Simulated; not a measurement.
# AlAs: Ga on an Al site

All numbers below come from an electronic-structure code, DFT PBE, scalar-relativistic, plane waves, PAW. Run with 420 eV cutoff, 2×2×2 k-mesh, shifted by half a step, Gaussian smearing of 0.01 eV, collinear spin in charge +1, -1 alone.

Host crystal, relaxed:

```cif
data_structure
_symmetry_space_group_name_H-M 'P 1'
_symmetry_Int_Tables_number 1
_cell_length_a 4.0417
_cell_length_b 4.0417
_cell_length_c 6.6412
_cell_angle_alpha 90.000
_cell_angle_beta 90.000
_cell_angle_gamma 120.000
_cell_volume 93.95
loop_
_atom_site_label
_atom_site_type_symbol
_atom_site_fract_x
_atom_site_fract_y
_atom_site_fract_z
_atom_site_occupancy
Al1 Al 0.33333 0.66667 0.00070 1
Al2 Al 0.66667 0.33333 0.50070 1
As1 As 0.33333 0.66667 0.37530 1
As2 As 0.66667 0.33333 0.87530 1
```

Supercell of 36 atoms, rows in host cell vectors: 1 -1 1; 1 2 1; -2 -1 1. Atoms relax at the host's cell from a start displaced at random by 0.05 Å near the defect, so other minima may exist. The cell is small, so energies carry finite-size errors of tenths of an eV. The host's Kohn–Sham gap is 1.70 eV.

Starting moments were lost in some runs.

Defect: Ga on an Al site, charge +1.

Command:

```bash
dft run input.yaml --threads 4 --pin off --max-ram 10240MiB --backend cpu --events-out ev --progress --plain --runs-dir out
```

The input:

```yaml
crystal:
  lattice:
    - [6.0624807897, -3.5001749159, 6.6411715153]
    - [0.0, 7.0003498318, 6.6411715153]
    - [-6.0624807897, -3.5001749159, 6.6411715153]
  atoms:
    - { symbol: Ga, position: [0.2238077327, 0.2208124764, 0.5577839106], spin: 0.2 }
    - { symbol: Al, position: [0.8888499426, 0.5555610281, 0.5558684384] }
    - { symbol: Al, position: [0.5554787418, 0.2223738371, 0.2224942123] }
    - { symbol: Al, position: [0.888985413, 0.222331276, 0.8890993906] }
    - { symbol: Al, position: [0.2222446369, 0.5556027612, 0.2224543971] }
    - { symbol: Al, position: [0.5555039156, 0.8889839813, 0.5558387384] }
    - { symbol: Al, position: [0.8886989764, 0.8889277258, 0.2223665923] }
    - { symbol: Al, position: [0.5554440856, 0.5556919297, 0.8891143519] }
    - { symbol: Al, position: [0.2221605237, 0.889023603, 0.889147405] }
    - { symbol: Al, position: [0.6114633546, 0.2777851989, 0.6112112485] }
    - { symbol: Al, position: [0.2775584797, 0.611764196, 0.6111606454] }
    - { symbol: Al, position: [0.94421823, 0.2777344824, 0.2779268831] }
    - { symbol: Al, position: [0.2776753654, 0.2778594108, 0.9450773249] }
    - { symbol: Al, position: [0.6110709731, 0.6112641088, 0.2780173793] }
    - { symbol: Al, position: [0.94417091, 0.9444689786, 0.6110927368] }
    - { symbol: Al, position: [0.277461969, 0.9444641426, 0.2779118378] }
    - { symbol: Al, position: [0.9443793753, 0.6112387391, 0.9447001306] }
    - { symbol: Al, position: [0.6111222804, 0.9444659138, 0.9448217387] }
    - { symbol: As, position: [0.3454252603, 0.3471871349, 0.6819225146], spin: 0.2 }
    - { symbol: As, position: [0.0135970451, 0.6805399753, 0.6806984314] }
    - { symbol: As, position: [0.6802538294, 0.3472712183, 0.3472851447] }
    - { symbol: As, position: [0.0137133644, 0.347253778, 0.0139485609] }
    - { symbol: As, position: [0.3470603923, 0.6805184, 0.347227838] }
    - { symbol: As, position: [0.6802433121, 0.0137732149, 0.6807534986] }
    - { symbol: As, position: [0.0135687727, 0.0137932991, 0.3472270384] }
    - { symbol: As, position: [0.6803591498, 0.6804517965, 0.0139573078] }
    - { symbol: As, position: [0.3470443891, 0.013810174, 0.0139348256] }
    - { symbol: As, position: [0.7359826025, 0.4027513257, 0.7363567817] }
    - { symbol: As, position: [0.4026015388, 0.736182037, 0.7362589633] }
    - { symbol: As, position: [0.0696677011, 0.4019358561, 0.4024105014], spin: 0.2 }
    - { symbol: As, position: [0.4027509722, 0.4028073229, 0.069617535] }
    - { symbol: As, position: [0.7360000251, 0.7360577412, 0.4028742223] }
    - { symbol: As, position: [0.0660559162, 0.0709665372, 0.7365489547], spin: 0.2 }
    - { symbol: As, position: [0.4030750305, 0.0698771432, 0.4007985788], spin: 0.2 }
    - { symbol: As, position: [0.069199353, 0.7360648432, 0.0696185889] }
    - { symbol: As, position: [0.7359483403, 0.0694372627, 0.0695497073] }
  host:
    lattice:
      - [4.0416538598, 0.0, 0.0]
      - [-2.0208269299, 3.5001749159, 0.0]
      - [0.0, 0.0, 6.6411715153]
    atoms:
      - { symbol: Al, position: [0.3333333333, 0.6666666667, 0.0006951204] }
      - { symbol: Al, position: [0.6666666667, 0.3333333333, 0.5006951204] }
      - { symbol: As, position: [0.3333333333, 0.6666666667, 0.3753048796] }
      - { symbol: As, position: [0.6666666667, 0.3333333333, 0.8753048796] }
total_charge: 1
basis:
  ecutwfc: 420
  xc_grid: 2
kpoints:
  mp_grid: { grid: [2, 2, 2], shift: [0.5, 0.5, 0.5] }
hamiltonian:
  xc: pbe
scf:
  occupations: { method: gaussian, width: 0.01 }
output:
  forces: true
  stress: false
  eigenvalues: true
  populations: true
  charged_corrections:
    defect_position: [0.22245393, 0.22245393, 0.55578726]
    epsilon: [[11.2462, 0.0, 0.0], [0.0, 11.2462, 0.0], [0.0, 0.0, 12.0316]]
  write_density: true
  write_potential: true
  elf: true
  volumetric_format: npy
magnetization:
  spin_polarized: true
relax:
  adjacent_minimum: "off"
  f_tol: 0.025
  max_steps: 45
```

From the output:

```
Warning: RAYON_NUM_THREADS=4 ignored (pool sized by the plan → 4); use --threads N
Crystal: 36 atoms, lattice volume = 845.544 Å³
Basis set: ecut = 420 eV, 16469 PW (Γ), exchange–correlation on 144×144×144 points (8 copies of the dense FFT grid, shifted against one another)
Bands: 203, of which v1, the nominal top of the filled ones, is band 167 counted from 1 (166 counted from 0)
Symmetry: 1 space group operations
Space group: P1 (ITA 1), of the structure as read, at distance tolerance 9.5e-5 Å
k-points: 4 of 8 (time reversal used)
relax step   1: F+E_penalty+E_count = -100353.97835906 eV  Δ(F+E_penalty+E_count) = +0.000e0 eV  max|allowed force component| = 2.567e-1 eV/Å  Δτ_max = 0.0000 Å
relax step   2: F+E_penalty+E_count = -100353.99209863 eV  Δ(F+E_penalty+E_count) = -1.374e-2 eV  max|allowed force component| = 3.157e-2 eV/Å  Δτ_max = 0.0309 Å
relax step   3: F+E_penalty+E_count = -100353.99269646 eV  Δ(F+E_penalty+E_count) = -5.978e-4 eV  max|allowed force component| = 3.523e-3 eV/Å  Δτ_max = 0.0054 Å
SCF converged after 6 iterations
Free energy (F): -100353.992696 eV
E sigma→0 (E₀):  -100353.992696 eV
Fermi energy:    5.951979 eV
```

The relaxation gained 0.01 eV in 3 steps. The run took 95 s on 4 threads of Intel(R) Xeon(R) 6975P-C (Granite Rapids) (shared host), peak memory 3.6 GiB.